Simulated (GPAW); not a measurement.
Runs of GPAW 26.7.0 on Ta. The structure is cubic, space group Im-3m (No. 229). The conventional cell has a = 3.303 Å, b = 3.303 Å, c = 3.303 Å, α = 90.00°, β = 90.00°, γ = 90.00°. Ta (site symmetry m-3m) is surrounded by 8 Ta at 2.86 Å. 

```tsv
level	gap on the mesh (eV)	pressure (GPa)	relaxed volume (Å³/atom)
PBEsol	none	-0.1	17.66
PBEsol+D3	none	-0.1	(b)
PBEsol+D3(BJ)	none	0.0	17.10
PBEsol+D3(BJ)+ATM	none	-0.1	(a)
PBEsol+D4	none	-0.1	17.53
```

Alike in all rows: task relaxation of cell and atoms; potentials or basis PAW data sets generated in the run's folder for this functional, pw; no spin polarisation; cell relaxed; k mesh 11 × 11 × 11; cutoff (eV) 600; smearing fermi-dirac 0.05 eV.

Problem. Fill in the values left out.

Solution. (a) 17.22; (b) 17.19.

Caveats: the real-space grid changes only in steps as the cell moves; pairwise dispersion overbinds metals, which lowers pressure and volume (some runs).

A k mesh can miss the band edges, and the runs leave out spin-orbit coupling on Ta.

A gap of «none» marks a metal or a gap under the smearing width.

Timing: 5 timed runs behind this took 26 to 36 s of wall time each (median 33 s), on one thread of Intel Xeon Platinum 8488C (Sapphire Rapids). For example: PBEsol+D3 cell relaxation, 26 s; PBEsol+D3(BJ) cell relaxation, 36 s. The times give a sense of scale, and aren't a controlled comparison. The hosts were shared, so the times are rough.
